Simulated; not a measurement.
GeSe₂ (I-42d) from a database structure: a relaxation of cell and atoms (r2SCAN). The starting cell comes from a relaxation with PBE.

```yaml
crystal:
  lattice:
    - [-3.0212123797, 3.0212123797, 4.8514232825]
    - [3.0212123797, -3.0212123797, 4.8514232825]
    - [3.0212123797, 3.0212123797, -4.8514232825]
  atoms:
    - { symbol: Ge, position: [0.75, 0.25, 0.5] }
    - { symbol: Ge, position: [0.0, 0.0, 0.0] }
    - { symbol: Se, position: [0.6400251699, 0.625, 0.5150251699] }
    - { symbol: Se, position: [0.375, 0.8900251699, 0.0150251699] }
    - { symbol: Se, position: [0.875, 0.3599748301, 0.9849748301] }
    - { symbol: Se, position: [0.1099748301, 0.125, 0.4849748301] }
kpoints:
  mp_grid: { grid: [6, 6, 6] }
hamiltonian:
  xc: r2scan
scf:
  occupations: { method: fermi_dirac, width: 0.02 }
relax:
  f_tol: 0.005
  cell: {}
output:
  write_density: true
  write_potential: true
  elf: true
  volumetric_format: npy
```

In the abridged output below, numbers in square brackets stand for lines, or ends of lines, that were taken out.
```
Pseudopotential: Ge, paw, valence charge 14, recommended cutoff 500 eV (meta_gga)
Pseudopotential: Se, paw, valence charge 16, recommended cutoff 500 eV (meta_gga)
Functional definition: r2SCAN
Crystal: 6 atoms, lattice volume = 177.130 Å³
Basis set: ecut = 500 eV, 4513 PW (Γ)
Bands: 56, of which v1, the nominal top of the filled ones, is band 46 counted from 1 (45 counted from 0)
Symmetry: 8 space group operations
Space group: I-42d (ITA 122)
k-points: 30 of 216 (time reversal used)
relax step 1: F+E_penalty+E_count = -30520.14447233 eV  max|allowed force component| = 3.014e-1 eV/Å  Δτ_max = 0.0000 Å  P = -2.025 GPa  Ω = 177.130 Å³
--- Relaxed structure (3 steps of the walk, 3 accepted, 1 SCFs on fresh bases) ---
[1]
```

**Question.** Fill in the blanks. They hold the relaxed structure.

**Answer.**
```
[1]
  F+E_penalty+E_count = -30520.19038283 eV   max|allowed force component| = 4.849e-3 eV/Å
  cell:  # Å, volume = 169.3340 Å³
    - [-2.979048, 2.979048, 4.770118]
    - [2.979048, -2.979048, 4.770118]
    - [2.979048, 2.979048, -4.770118]
  atoms:
    - { symbol: Ge, position: [0.750000, 0.250000, 0.500000] }
    - { symbol: Ge, position: [0.000000, 0.000000, 0.000000] }
    - { symbol: Se, position: [0.638641, 0.625000, 0.513641] }
    - { symbol: Se, position: [0.375000, 0.888641, 0.013641] }
    - { symbol: Se, position: [0.875000, 0.361359, 0.986359] }
    - { symbol: Se, position: [0.111359, 0.125000, 0.486359] }
```
The trailing digits, and the zero of the energies, depend on the potentials and thresholds.

Command: `dft run input.yaml --threads 4 --pin off --max-ram 5529MiB --backend cpu --events-out ev --progress --plain --runs-dir out`.

**Question.** It ran on 4 threads of Arm Neoverse N1 (shared host). About how long did it take, and what peak of host memory did it reach?

**Answer.** About 90 s, with a peak of 1 GiB.

No spin polarisation and no zero-point or thermal motion.
